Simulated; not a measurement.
Crystal: LuN.

```
CELL_PARAMETERS angstrom
0.00000 2.38300 2.38300
2.38300 0.00000 2.38300
2.38300 2.38300 0.00000
ATOMIC_POSITIONS crystal
Lu 0.00000 0.00000 0.00000
N 0.50000 0.50000 0.50000
```

- Program: an electronic-structure code
- Task: relaxation of cell and atoms
- Functional: RPBE
- Dispersion: D3(BJ)
- Potentials or basis: built-in PAW
- Cutoff: 420 eV (not typed: the program's choice for these potentials)
- k mesh: 10 × 10 × 10
- Occupations: fermi-dirac, width 0.05 eV
- Spin: no spin polarisation

At the start: volume 13.53 Å³/atom.

Problem. Where does the relaxation end?

Solution. It ends after 7 steps and the volume is 11.83 Å³/atom (-12.6 %); space group Fm-3m (No. 225, to 0.05 Å).

The path:
```csv
step,energy change (eV),largest force (eV/Å),volume (Å³)
1,0.0000,0.0000,27.06
2,-0.2892,0.0000,23.30
3,-0.2927,0.0000,23.76
4,-0.2931,0.0000,23.68
5,-0.2882,0.0000,23.68
6,-0.2883,0.0000,23.66
7,-0.2883,0.0000,23.66
```

Final structure:
```
Lu N
1.0
     0.00000    2.27857    2.27857
     2.27857    0.00000    2.27857
     2.27857    2.27857    0.00000
Lu N
1 1
Direct
  0.00000 0.00000 0.00000
  0.50000 0.50000 0.50000
```

Caveat: the plane-wave basis is chosen anew once the cell has moved, so the energies of steps on either side of that aren't comparable; the pressure holds a Pulay correction of +0.5 GPa for the finite cutoff; the volume moved by -13 % from the deposited cell, more than functionals usually miss; pairwise dispersion overbinds metals, which lowers pressure and volume; the PAW data sets come from PBE, with cores solved anew for the run's functional, which leaves a small shift of forces and pressure.

The RPBE+D3(BJ) cell relaxation behind this (2 atoms in its input) took 8.4 s of wall time on 2 threads of Arm Neoverse V1, with a peak memory of 0.32 GiB. Command: `dft run input.yaml --threads 2 --pin off --max-ram 5632MiB --backend cpu --events-out ev --progress --plain --runs-dir out`. The host was shared, so the time is rough. The program was a development build.
